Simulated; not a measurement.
## HfOs: enthalpy against pressure

HfOs, Pm-3m, a = 3.261 Å. The structure is a COD entry; whether it is the stable form wasn't checked. The program: PBE, PAW, 420 eV, Γ-centred 14×14×14 mesh on 2 atoms, Gaussian smearing 0.10 eV; no spin polarisation. Cell and atoms are relaxed at each pressure, and no other structure is tried, so the rows at high pressure may lie past a change of phase. y is the enthalpy over the state at zero pressure; there V0 = 17.333 Å³/atom. The pressures are the targets, met within 0.04 GPa.

```tsv
P (GPa)	y (eV/atom)
-1.0	-0.1084
0.0	0.0000
1.0	0.1079
4.0	0.4289
12.0	1.2660
25.0	2.5757
50.0	?
90.0	8.4833
```

**Question.** Fit y = c1 P + c2 P² + c3 P³ to the other rows, say what c1 and c2 mean, and predict the missing value.

**Answer.** Least squares on the rows shown. y = 0.10803 P − 0.00021826 P² + 7.2502×10⁻⁷ P³. Since dH/dP = V, c1 is V0: 0.10803 eV/GPa × 160.2 = 17.306 Å³ against 17.333; c2 = −V0/(2B0) gives B0 = 247 GPa, where a Birch–Murnaghan fit to the volumes of the same runs (not shown) gives 222 GPa: a cubic over this range folds the higher terms into c2. At P = 50.0 the fit asked for gives 4.9465 eV/atom. The run gave 4.9555 eV/atom, so the fit is 0.0090 eV/atom too low, 0.1 % of the span of the series, against an rms of 0.0001 eV/atom on the fitted rows. With a term in P⁴ added, a fit to the same known rows predicts 4.9584 eV/atom, so most of the miss is curvature that the known rows already hold.

Spin–orbit coupling is left out, which can shift energies with elements as heavy as these.

Cost: 8 of the runs behind this (inputs of 2 atoms) took 11 to 91 s of wall time each (median 20 s), on one thread of Intel Xeon at 2.5 GHz (Skylake/Cascade Lake), where recorded. Among them: PBE cell relaxation, 91 s. Launch command of the longest: `dft run input.yaml --threads 1 --pin off --max-ram 2560MiB --backend cpu --events-out ev --progress --plain --runs-dir out`. Some hosts were shared with other jobs. The program was a development build.
